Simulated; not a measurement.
(101) slab cut from the bulk of Si$_{2}$W, 15 Å of vacuum:

```xyz
12
Lattice="3.2290 0.0000 0.0000 -1.6145 4.2519 0.0000 0.0000 0.0000 25.9492" Properties=species:S:1:pos:R:3 pbc="T T T"
Si    1.6145    1.8170    7.5000
Si    0.0000    3.6610    8.4883
W     0.0000    1.2261    9.4877
Si    1.6145    3.0431   10.4872
Si    1.6145    0.6352   11.4755
W     0.0000    2.4522   12.4749
Si    0.0000    0.0173   13.4743
Si    1.6145    1.8613   14.4626
W     0.0000    3.6783   15.4620
Si    0.0000    1.2434   16.4615
Si    1.6145    3.0874   17.4498
W     1.6145    0.6525   18.4492
```

Level of theory: DFT PBE, scalar-relativistic, plane waves, PAW. Cutoff 420 eV; k points 11×8×1 on the computed 12-atom cell (Γ-centred); Gaussian smearing, width 0.10 eV; no spin polarisation. A dipole correction removes the field between periodic images along c.

This base run converges in 10 iterations with a largest force of 2.106 eV/Å and a work function of 4.04 eV on the top face.

Settings are then changed, some of them on purpose to poor values; changes count from the base run, and γ keeps the base's bulk energy.

**Question.** What does each change do? occupations methfessel-paxton 0.2 eV; occupations fermi-dirac 0.3 eV; mixing β = 0.02; occupations gaussian 1.5 eV; n_extra_bands = 1; dipole ramp at c = 0.661; no dipole correction, vacuum of 5 Å.

**Answer.** 
| change | outcome | SCF iterations | ΔE at zero smearing (meV/atom) | Δγ (J/m²) | Δφ top (eV) | largest force (eV/Å) |
| --- | --- | --- | --- | --- | --- | --- |
| occupations methfessel-paxton 0.2 eV | converged | 10 | 0.0 | 0.000 | 0.00 | 2.104 |
| occupations fermi-dirac 0.3 eV | converged | 8 | -5.7 | -0.040 | +0.16 | 2.176 |
| mixing β = 0.02 | converged | 12 | 0.0 | 0.000 | 0.00 | 2.106 |
| occupations gaussian 1.5 eV | converged | 9 | -0.7 | -0.005 | +0.43 | 1.894 |
| n_extra_bands = 1 | converged | 10 | 0.0 | 0.000 | 0.00 | 2.106 |
| dipole ramp at c = 0.661 | refused | 0 |  |  |  |  |
| no dipole correction, vacuum of 5 Å | converged | 9 | -10.7 | -0.075 |  | 1.968 |

Settings at which electrons spill into the vacuum are left out.

Spin-orbit coupling is left out, which matters for the bands of heavy elements.

Wall-clock times, where recorded: PBE single point (7 runs, 12 atoms), 14 to 39 s each; PBE cell relaxation (3 atoms), 28 s. They ran on 2 threads of Intel Xeon 6975P-C (Granite Rapids). Launch command: `dft run input.yaml --threads 2 --pin off --max-ram 5632MiB --backend cpu --events-out ev --progress --plain --runs-dir out`. The times give a sense of scale, and aren't a controlled comparison. The hosts were shared, and the program was a development build.
